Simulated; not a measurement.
# What a change of settings does: CsH

First run: DFT, PBE, PAW with the program's default frozen-core files, scalar-relativistic.

Command: `dft run input.yaml --threads 1 --pin off --max-ram 2048MiB --backend cpu --events-out ev --progress --plain --runs-dir out` It took 4.6 s on 1 thread of Arm Neoverse V2 (shared host), peak memory 0.3 GiB.

```yaml
crystal:
  lattice:
    - [3.81840854, 0.0, 0.0]
    - [0.0, 3.81840854, 0.0]
    - [0.0, 0.0, 3.81840854]
  atoms:
    - { symbol: Cs, position: [0.0, 0.0, 0.0] }
    - { symbol: H, position: [0.5, 0.5, 0.5] }
kpoints:
  mp_grid: { grid: [8, 8, 8] }
scf:
  occupations: { method: fermi_dirac, width: 0.02 }
hamiltonian:
  xc: pbe
  pseudopotentials: { kind: paw }
output:
  forces: true
  stress: true
relax:
  f_tol: 0.005
  max_steps: 50
  cell: {}
```

The cell is Materials Project entry mp-632319, used as a structure alone.

This run: cell and atoms relaxed.

It converges in 19 SCF iterations over all geometries at a pressure of 0.01 GPa, ending at 28.62 Å³/atom, cutoff 420 eV.

The input is then changed:

```diff
   occupations: { method: fermi_dirac, width: 0.02 }
+  initial_density: { chi_scale: 0.0 }
 hamiltonian:
   cell: {}
+basis:
+  ecutrho_ratio: 9
```

Task: What does the second run give?

Result: It converges in 18 SCF iterations over all geometries at a pressure of 0.01 GPa, ending at 28.62 Å³/atom, cutoff 420 eV, free energy 0.0 meV/atom against the first run's. Results part of its log:
```
basis re-selected at this cell: Δ(F+E_penalty+E_count) = -3.279e-4 eV, ΔP = +0.004 GPa vs the last step (what re-selecting the basis moved, of the pressure what is left beyond the Pulay correction that the steps carried, after the strain that the cell walked since its last selection, with what the two solves' SCF thresholds leave and, on support functions, any second-order correction that the steps lacked; it is no measure of the basis error at this ecutwfc). This SCF's stress stands 1.23e-2 GPa from its target on what of the cell is left free (relax.cell.stress_tol is 5.00e-2 GPa) and its largest allowed force component is 3.20e-31 eV/Å (relax.f_tol is 5.00e-3 eV/Å): within both
SCF converged after 4 iterations
Free energy (F): -5686.855532 eV
Harris-Foulkes:  -5686.855532 eV  (|F-HF|=4.09e-11)
Internal energy: -5686.855532 eV  (E = F + TS)
E sigma→0 (E₀):  -5686.855532 eV
Fermi energy:    5.480319 eV
--- Per-component energies (eV) ---
  E_band       = -53.830016
  E_kinetic    = 155.257454
  E_local      = -241.597428  (includes V_loc(G=0)·N_el)
  E_nonlocal   = 31.348504
  E_hartree    = 80.313404
  E_xc         = -183.442342
  E_vxc        = -138.266685  (∫ρ·V_xc dr)
  E_paw        = -5067.095423  (= ΣΔE_a)
  E_vpaw       = -21.198712  (= ΣTr[D̂ρ^β])
  E_aug_tail   = 0.000000  (compensation charges beyond the density's cutoff)
  E_ewald      = -461.639702
  E_smearing   = -0.000000  (= −TS)
  E_closure    = 0.000000  (closes the sum)
  Σ components = -5686.855532   (vs F -5686.855532, Δ=0.00e0)
--- Forces (eV/Å), atoms counted from 1 ---
  atom   1  Cs     0.00000000    -0.00000000     0.00000000
  atom   2  H      0.00000000    -0.00000000    -0.00000000
  max |Σ_I F_I| component: 6.74e-31 eV/Å
--- Stress (GPa, compression-positive) ---
        0.012347       0.000000      -0.000000
        0.000000       0.012347      -0.000000
       -0.000000      -0.000000       0.012347
  P = ⅓ Tr σ = 0.0123 GPa (0.123 kbar)
--- Relaxed structure (3 steps of the walk, 3 accepted, 1 SCFs on fresh bases) ---
  F+E_penalty+E_count = -5686.85553191 eV   max|allowed force component| = 3.205e-31 eV/Å   (the final SCF, on the basis selected at the relaxed cell)
  cell:  # Å, volume = 57.2320 Å³
    - [3.8537143301347707, 3.881952544155522e-34, 6.419766481290787e-35]
    - [3.881952544155522e-34, 3.8537143301347707, 0.0]
    - [-6.419766481290786e-35, 0.0, 3.8537143301347707]
  atoms:
    - { symbol: Cs, position: [2.2986080180273105e-36, -5.253961184064676e-37, 6.567451480071886e-38] }
    - { symbol: H, position: [0.49999999999999994, 0.49999999999999994, 0.49999999999999994] }
```
